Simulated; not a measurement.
Fe$_{2}$C: all-electron results

```
CELL_PARAMETERS angstrom
4.27100 0.00000 0.00000
0.00000 4.72200 0.00000
0.00000 0.00000 2.83500
ATOMIC_POSITIONS crystal
Fe 0.25295 0.65875 0.00000
Fe 0.74705 0.34125 0.00000
Fe 0.24705 0.15875 0.50000
Fe 0.75295 0.84125 0.50000
C 0.00000 0.00000 0.00000
C 0.50000 0.50000 0.50000
```

Atom numbers follow the list: Fe1, Fe2, Fe3, Fe4, C5, C6.

The cell is COD entry 1543664, which may be a prediction rather than a measurement; nothing was relaxed.

Other magnetic orders may lie lower; this is the state that the run reached.

All numbers are computed: DFT, PBE, all-electron LAPW, scalar-relativistic; DFT, PBE, all-electron PAW with datasets made for the crystal, scalar-relativistic.

For LAPW: a Γ-centred 7×6×10 k mesh, Fermi–Dirac smearing of 0.08 eV, basis error target 1 meV/atom, spin-polarised from start moments Fe1 3, Fe2 3, Fe3 3, Fe4 3 μB. The crystal-made all-electron datasets (AE datasets) take a cutoff of 440 eV at this cell. The runs share mesh, smearing and spin set-up. Values come from LAPW unless marked.

```yaml
Moment_of_the_cell: 6.50 μB
Pressure_at_this_cell: -1.93 GPa
Contact_hyperfine_fields_crystal-made_datasets: Fe1 -16.1, C5 -3.0 T, core polarisation included, positive along the moment of the spin-up electrons
Band_gap: "none: bands cross the Fermi level, a metal"
Stress_xx_yy_zz_compression_positive: -1.46, -1.41, -2.92 GPa
Density_of_states_at_the_Fermi_level_0.2_eV_bin: 4.95 states/eV per cell
Largest_force: 0.063 eV/Å on Fe2
Volume_per_atom: 64.3 bohr³
```

(1) Give the computed value. Löwdin charges (with 0.61 e of the cell spilling out of the atomic basis, so their sizes and signs hang on that basis).

(2) Moments in the spheres: what does the calculation give?

## Answers

(1) Fe1 0.62, C5 -0.93 e.

(2) Fe1 1.71, C5 -0.10 μB.

Time and hardware: of two timed runs behind this (inputs of 6 atoms), the shorter needed 1.8 min of wall time and the longer 2.1 min, on 2 threads (processor not recorded). The program was a development build.
